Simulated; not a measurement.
Cell and atoms are relaxed with the symmetry kept. Start:

```cif
data_structure
_symmetry_space_group_name_H-M 'P3m1'
_symmetry_Int_Tables_number 156
_cell_length_a 3.7320
_cell_length_b 3.7320
_cell_length_c 9.0856
_cell_angle_alpha 90.000
_cell_angle_beta 90.000
_cell_angle_gamma 120.000
_cell_volume 109.59
loop_
_atom_site_label
_atom_site_type_symbol
_atom_site_symmetry_multiplicity
_atom_site_Wyckoff_symbol
_atom_site_fract_x
_atom_site_fract_y
_atom_site_fract_z
_atom_site_occupancy
Si1 Si 1 c 0.66667 0.33333 0.08331 1
Si2 Si 1 a 0.00000 0.00000 0.43280 1
Cu1 Cu 1 b 0.33333 0.66667 0.73699 1
P1 P 1 b 0.33333 0.66667 0.99173 1
P2 P 1 c 0.66667 0.33333 0.33468 1
P3 P 1 a 0.00000 0.00000 0.67048 1
```

Level of theory: DFT PBE, scalar-relativistic, plane waves, PAW.

Plane waves to 420 eV, a k mesh through Γ of 12×12×4 on the computed 6-atom cell and Gaussian smearing (0.10 eV); no spin polarisation.

Task: What does it relax to?

Result: The volume rises by 0.07 Å³/atom to 18.33 Å³/atom, and the energy falls by 0.5 meV/atom. Final structure:
```
CELL_PARAMETERS angstrom
3.74315 0.00000 0.00000
-1.87157 3.24166 0.00000
0.00000 0.00000 9.06446
ATOMIC_POSITIONS crystal
Si 0.66667 0.33333 0.08306
Si 0.00000 0.00000 0.43241
Cu 0.33333 0.66667 0.73526
P 0.33333 0.66667 0.99176
P 0.66667 0.33333 0.33501
P 0.00000 0.00000 0.67250
```

Course of the relaxation (steps run on the plane waves of an earlier cell, and the basis is chosen afresh near the end, so energy and pressure can step there; trial steps that raised the energy were taken back; energies are free energies):

```
step E − E_final (meV/atom) largest force component (eV/Å) P (GPa) V (Å³/atom)
   1                     0.5                           0.249     0.37        18.26
   2                     0.1                           0.110     0.13        18.30
   3                     0.0                           0.035     0.00        18.33
   4                     0.0                           0.015    -0.01        18.33
   5                     0.0                           0.013     0.02        18.33
   6                     0.0                           0.002    -0.01        18.33
   7                     0.0                           0.002    -0.01        18.33
```

Cost: 1 run of about 2.2 core-minutes, on Arm Neoverse V2 (shared hosts).